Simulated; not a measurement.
# MoS2 (P-3m1): notebook

Aim: see how the results for MoS2 move with the level of theory and the settings. Levels: PBEsol, PBE, r2SCAN. Tasks: band structure, phonons, elastic constants.

Everything below comes from runs of the program. Logs are shortened: lines on timing, memory, paths and dates and some standing lists are left out, and cuts for length are marked.

### Step 1. The structure

The structure is trigonal, space group P-3m1 (No. 164). The conventional cell has a = 3.227 Å, b = 3.227 Å, c = 6.312 Å, α = 90.00°, β = 90.00°, γ = 120.00°. Around Mo (site symmetry -3m) lie 6 S at 2.42 Å. S (site symmetry 3m) is surrounded by 3 Mo at 2.42 Å.

Measurements of this composition are mostly on another form, of space group No. 194.

### Step 2. Band structure, PBEsol

Contents of input.yaml:

```yaml
crystal:
  lattice:
    - [3.2274645616, 0.0, 0.0]
    - [-1.6137322808, 2.7950663001, 0.0]
    - [0.0, 0.0, 6.31247342]
  atoms:
    - { symbol: Mo, position: [0.0, 0.0, 0.5] }
    - { symbol: S, position: [0.6666666667, 0.3333333333, 0.74468068] }
    - { symbol: S, position: [0.3333333333, 0.6666666667, 0.25531932] }
hamiltonian:
  xc: pbesol
  pseudopotentials: { kind: paw }
kpoints:
  mp_grid: { grid: [9, 9, 4] }
  band_path:
    path:
      - [[0.0, 0.0, 0.0], [0.5, 0.0, 0.0], [0.3333333333, 0.3333333333, 0.0], [0.0, 0.0, 0.0], [0.0, 0.0, 0.5], [0.5, 0.0, 0.5], [0.3333333333, 0.3333333333, 0.5], [0.0, 0.0, 0.5]]
      - [[0.5, 0.0, 0.5], [0.5, 0.0, 0.0]]
      - [[0.3333333333, 0.3333333333, 0.0], [0.3333333333, 0.3333333333, 0.5]]
    npoints: 14
scf:
  occupations: { method: fermi_dirac, width: 0.05 }
  n_extra_bands: 7
output:
  forces: true
  stress: true
  eigenvalues: true
  fatbands: false
```

Potentials or basis: built-in PAW.

On the command line:

```
$ dft run input.yaml --threads 2 --pin off --max-ram 5632MiB --backend cpu --events-out ev --progress --plain --runs-dir out
```

The program printed:

```text
Warning: RAYON_NUM_THREADS=2 ignored (pool sized by the plan → 2); use --threads N
scf.n_extra_bands = 7 over 13 filled bands (N_el = 26.0): the run solves 20 bands
Engine: dft, x86_64-unknown-linux-gnu
Pseudopotentials: kind: paw
Pseudopotential: Mo, paw, valence charge 14, recommended cutoff 420 eV (normal), Mo.paw
Pseudopotential: S, paw, valence charge 6, recommended cutoff 420 eV (normal), S.paw
Functional definition: PBEsol
  exchange = pbesol_x
  correlation = pbesol_c
Crystal: 3 atoms, lattice volume = 56.945 Å³
Basis set: ecut = 420 eV, 1137 PW (Γ), exchange–correlation on 48×48×90 points (8 copies of the dense FFT grid, shifted against one another)
Bands: 20, of which v1, the nominal top of the filled ones, is band 13 counted from 1 (12 counted from 0)
Symmetry: 12 space group operations
Space group: P-3m1 (ITA 164), of the structure as read, at distance tolerance 3.8e-5 Å
k-points: 43 of 324
Non-local potential: Mo, projectors of the file, l = 0: 3, l = 1: 2, l = 2: 2, l = 3: 1
Non-local potential: S, projectors of the file, l = 0: 2, l = 1: 2, l = 2: 2
PAW form: soft (Blöchl's): semilocal exchange-correlation on the pseudo side does not see the compensation charge
PAW frozen core: Mo, regenerated for the run's functional, and the local potential with it (the file was generated under x = pbe(κ = 0.804, μ = 0.2195149727645171), c = pbe(β = 0.06672455060314922))
PAW frozen core: S, regenerated for the run's functional, and the local potential with it (the file was generated under x = pbe(κ = 0.804, μ = 0.2195149727645171), c = pbe(β = 0.06672455060314922))
PAW one-centre angular grid: Mo, 590 points (default); XC on 64 Gauss nodes
PAW one-centre angular grid: S, 110 points (default); XC on 64 Gauss nodes
Initial density: superposition of atomic densities (neutral atoms: chi_scale 0, normalization atom), corrected by the library's trained network
Initial wavefunctions: pseudopotential atomic-orbital guess
Functional: x = pbesol(κ = 0.804, μ = 0.12345679012345678), c = pbesol(β = 0.046)
SCF iter   1: F=—  HF=-6669.298389 eV  |F-HF|=—  |Δ(HF+E_count)|=         —  Δρ=6.92e-3  dr2=1.71e-2  ethr=1.77e-3  ⟨swp⟩=6.0  Hψ=4669  notcnv=0  defer=8
preconditioner: auto → LDOS  [metal: Δε(μ)=0.163 eV  Ē_g=10.106 eV  σ=0.050 eV  W_gap=0.49  n_scr=10 (ndim 8)  ℏωp=20.9 eV  f_vac=0.025  D(μ)=1.07/eV (n_scr^D=2)  β→1.0]
SCF iter   2: F=—  HF=-6669.295812 eV  |F-HF|=—  |Δ(HF+E_count)|=   2.58e-3  Δρ=2.94e-3  dr2=4.45e-3  ethr=6.58e-5  ⟨swp⟩=2.1  Hψ=1903  notcnv=0  defer=48
SCF iter   3: F=—  HF=-6669.294219 eV  |F-HF|=—  |Δ(HF+E_count)|=   1.59e-3  Δρ=5.04e-4  dr2=2.76e-4  ethr=1.71e-5  ⟨swp⟩=2.0  Hψ=1257  notcnv=0  defer=48
SCF iter   4: F=—  HF=-6669.294157 eV  |F-HF|=—  |Δ(HF+E_count)|=   6.21e-5  Δρ=1.16e-4  dr2=9.00e-6  ethr=1.06e-6  ⟨swp⟩=2.0  Hψ=1090  notcnv=0  defer=48
SCF iter   5: F=—  HF=-6669.294113 eV  |F-HF|=—  |Δ(HF+E_count)|=   4.43e-5  Δρ=1.81e-5  dr2=1.41e-7  ethr=3.46e-8  ⟨swp⟩=2.4  Hψ=1193  notcnv=0  defer=48
SCF iter   6: F=-6669.294113 eV  HF=-6669.294113 eV  |F-HF|=4.94e-9  |Δ(HF+E_count)|=   6.97e-8  Δρ=4.01e-6  dr2=5.65e-9  ethr=3.85e-10  ⟨swp⟩=8.7  Hψ=3740  notcnv=0
SCF 1 converged in 6 iterations: F = -6669.294113 eV  dr2 = 5.65e-9
NSCF: frozen V_eff on 129 k-points
SCF converged after 6 iterations
Free energy (F): -6669.294113 eV
Harris-Foulkes:  -6669.294113 eV  (|F-HF|=4.94e-9)
Internal energy: -6669.285380 eV  (E = F + TS)
E sigma→0 (E₀):  -6669.289747 eV
Entropy (-TS):   -0.008732 eV (-2.911 meV/atom)
Fermi energy:    10.019541 eV
--- Per-component energies (eV) ---
  E_band       = -181.545200
  E_kinetic    = 653.409439
  E_local      = -2091.333537  (includes V_loc(G=0)·N_el)
  E_nonlocal   = 201.592177
  E_hartree    = 806.017857
  E_xc         = -374.211481
  E_vxc        = -402.639716  (∫ρ·V_xc dr)
  E_paw        = -4311.811675  (= ΣΔE_a)
  E_vpaw       = -154.610897  (= ΣTr[D̂ρ^β])
  E_aug_tail   = 0.000042  (compensation charges beyond the density's cutoff)
  E_ewald      = -1553.281402
  E_core_change = 0.333198  (= ΣΔE_core)
  E_smearing   = -0.008732  (= −TS)
  E_closure    = -0.000000  (closes the sum)
  Σ components = -6669.294113   (vs F -6669.294113, Δ=0.00e0)
--- Forces (eV/Å), atoms counted from 1 ---
  atom   1  Mo     0.00000000     0.00000000     0.00000000
  atom   2  S      0.00000000     0.00000000     0.02028288
  atom   3  S     -0.00000000    -0.00000000    -0.02028288
  max |Σ_I F_I| component: 3.47e-18 eV/Å
--- Stress (GPa, compression-positive) ---
       -4.684350       0.000000      -0.000000
        0.000000      -4.684350      -0.000000
       -0.000000      -0.000000      -0.969616
  P = ⅓ Tr σ = -3.4461 GPa (-34.461 kbar)
--- Band table (eV; the first three rows and the last of 43) ---
  k-point 0: bands = ["-51.6609", "-25.7224", "-25.6857", "-25.6857", "-4.8012", "-3.3370", "3.3312", "5.9890", "5.9890", "8.2087", "8.9426", "9.0661", "9.0661", "9.7290", "9.7290", "13.2303", "13.2303", "15.9686", "16.0944", "19.4136"]
  k-point 1: bands = ["-51.6609", "-25.7224", "-25.6857", "-25.6857", "-4.7192", "-3.4771", "3.6721", "5.9936", "5.9936", "7.1974", "9.0629", "9.0629", "9.6303", "9.6946", "9.6946", "13.3095", "13.3095", "15.8592", "16.7929", "19.4743"]
  k-point 2: bands = ["-51.6609", "-25.7225", "-25.6857", "-25.6857", "-4.6172", "-3.6347", "4.1267", "5.9982", "5.9982", "6.4239", "9.0598", "9.0598", "9.6612", "9.6612", "9.9609", "13.3894", "13.3894", "15.9312", "17.5556", "18.8792"]
  k-point 42: bands = ["-51.6252", "-25.9139", "-25.9139", "-25.6480", "-2.6952", "-2.6952", "4.4485", "4.4485", "4.8102", "6.2305", "6.2305", "6.2347", "10.3838", "10.3838", "10.6491", "13.6287", "13.6287", "17.6463", "17.6699", "17.6699"]
```

It took 5.9 s on 2 threads of Intel Xeon at 2.50GHz (Skylake/Cascade Lake), shared host; peak memory 0.37 GiB.

What came out:

```yaml
Free_energy: -6669.2941 eV
Pressure: -3.4 GPa
Largest_force: 0.020 eV/Å
Band_gap_on_the_k_mesh: none (metal or under the smearing width)
```

Forces in eV/Å, atoms in the order of the input:
```
Mo   0.000  0.000  0.000
S    0.000  0.000  0.020
S    0.000  0.000 -0.020
```

Levels at the corners of the path, in eV from the Fermi level:
```
point  band 11  band 12  band 13  band 14  band 15  band 16
    Γ    -1.08    -0.95    -0.95    -0.29    -0.29     3.21
    M    -3.18    -1.75    -1.72     0.95     1.71     3.64
    K    -3.85    -3.44     0.62     0.83     0.83     2.85
    Γ    -1.08    -0.95    -0.95    -0.29    -0.29     3.21
    A    -0.96    -0.96    -0.36    -0.36    -0.06     3.37
    L    -2.38    -2.11    -1.60     0.95     1.73     3.31
    H    -3.79    -3.78     0.36     0.36     0.63     3.61
    A    -0.96    -0.96    -0.36    -0.36    -0.06     3.37
    L    -2.38    -2.11    -1.60     0.95     1.73     3.31
    M    -3.18    -1.75    -1.72     0.95     1.71     3.64
    K    -3.85    -3.44     0.62     0.83     0.83     2.85
    H    -3.79    -3.78     0.36     0.36     0.63     3.61
```

Caveat: this functional lacks dispersion, which binds the layers, so the pressure and a relaxed spacing across them are unreliable; the PAW data sets come from PBE, with cores solved anew for the run's functional, which leaves a small shift of forces and pressure.

### Step 3. Phonons, PBEsol

Contents of input.yaml:

```yaml
crystal:
  lattice:
    - [3.2274645616, 0.0, 0.0]
    - [-1.6137322808, 2.7950663001, 0.0]
    - [0.0, 0.0, 6.31247342]
  atoms:
    - { symbol: Mo, position: [0.0, 0.0, 0.5] }
    - { symbol: S, position: [0.6666666667, 0.3333333333, 0.74468068] }
    - { symbol: S, position: [0.3333333333, 0.6666666667, 0.25531932] }
hamiltonian:
  xc: pbesol
  pseudopotentials: { kind: paw }
kpoints:
  mp_grid: { grid: [7, 7, 3] }
scf:
  occupations: { method: fermi_dirac, width: 0.05 }
phonons:
  method: dfpt
```

Potentials or basis: built-in PAW.

On the command line:

```
$ dft run input.yaml --threads 2 --pin off --max-ram 5632MiB --backend cpu --events-out ev --progress --plain --runs-dir out
```

The program printed:

```text
Warning: RAYON_NUM_THREADS=2 ignored (pool sized by the plan → 2); use --threads N
[... 7 set-up lines as earlier in the session ...]
Crystal: 3 atoms, lattice volume = 56.945 Å³
Basis set: ecut = 420 eV, 1137 PW (Γ), exchange–correlation on 48×48×90 points (8 copies of the dense FFT grid, shifted against one another)
Bands: 17, of which v1, the nominal top of the filled ones, is band 13 counted from 1 (12 counted from 0)
[... 1 set-up line as earlier in the session ...]
[... 41 lines left out ...]
  E_aug_tail   = 0.000042  (compensation charges beyond the density's cutoff)
  E_ewald      = -1553.281402
  E_core_change = 0.333198  (= ΣΔE_core)
  E_smearing   = -0.015854  (= −TS)
  E_closure    = -0.000000  (closes the sum)
  Σ components = -6669.289047   (vs F -6669.289047, Δ=0.00e0)
--- Band table (eV; the first three rows and the last of 44) ---
  k-point 0: bands = ["-51.6818", "-25.7400", "-25.7063", "-25.7063", "-4.7932", "-3.3263", "3.3276", "5.9849", "5.9849", "8.2129", "8.9358", "9.0543", "9.0543", "9.7418", "9.7418", "13.2328", "13.2328"]
  k-point 1: bands = ["-51.6818", "-25.7401", "-25.7063", "-25.7063", "-4.6636", "-3.5425", "3.8736", "5.9917", "5.9917", "6.8181", "9.0496", "9.0496", "9.6906", "9.6906", "9.8080", "13.3519", "13.3519"]
  k-point 2: bands = ["-51.6758", "-25.7693", "-25.7276", "-25.7207", "-4.4899", "-3.2633", "3.7139", "5.3894", "6.1385", "7.4900", "8.3005", "8.5370", "8.9001", "10.0945", "10.4434", "12.6942", "13.1517"]
  k-point 43: bands = ["-51.6541", "-25.9671", "-25.8005", "-25.6822", "-3.2484", "-2.8679", "4.1447", "4.4123", "5.8171", "5.9414", "6.7789", "7.5475", "9.1971", "10.5822", "11.5456", "12.3983", "13.6869"]
--- Phonons (Γ-DFPT): 4 representative perturbations + reference, on 44 of 147 k-points (Σ response iterations 12) ---
  k mesh reduced under 2 symmetry operations, with k and −k counted as one. Each operation leaves every solved perturbation unchanged. A smaller set is not used because it would not reduce the number of displacements times k-points to solve
  ASR residual: 4.856e-4 → 0.000e0 eV/Å²; symmetrization residual: 1.393e-5 eV/Å²
  ASR residual per site (eV/Å²): 4.86e-4 2.92e-5 2.92e-5
  Γ frequencies (cm⁻¹): 0.00 0.00 0.00 224.06 224.06 255.83 255.83 360.90 400.09
  non-analytic LO–TO correction: not included (Born effective charges unavailable; polar crystals: no LO–TO splitting at Γ)
```

It took 31 s on 2 threads of Intel Xeon at 2.50GHz (Skylake/Cascade Lake), shared host; peak memory 0.5 GiB.

Results:

```yaml
Free_energy: -6669.2890 eV
Band_gap_on_the_k_mesh: none (metal or under the smearing width)
Highest_phonon_frequency_at_Γ: 400 cm⁻¹
```

Phonon frequencies in cm⁻¹ (negative: imaginary):
```
              q point                    frequencies
(0.000, 0.000, 0.000)  0 0 0 224 224 256 256 361 400
```

Caveat: this functional lacks dispersion, which binds the layers, so the pressure and a relaxed spacing across them are unreliable; the PAW data sets come from PBE, with cores solved anew for the run's functional, which leaves a small shift of forces and pressure.

[end of part 1 of 2]
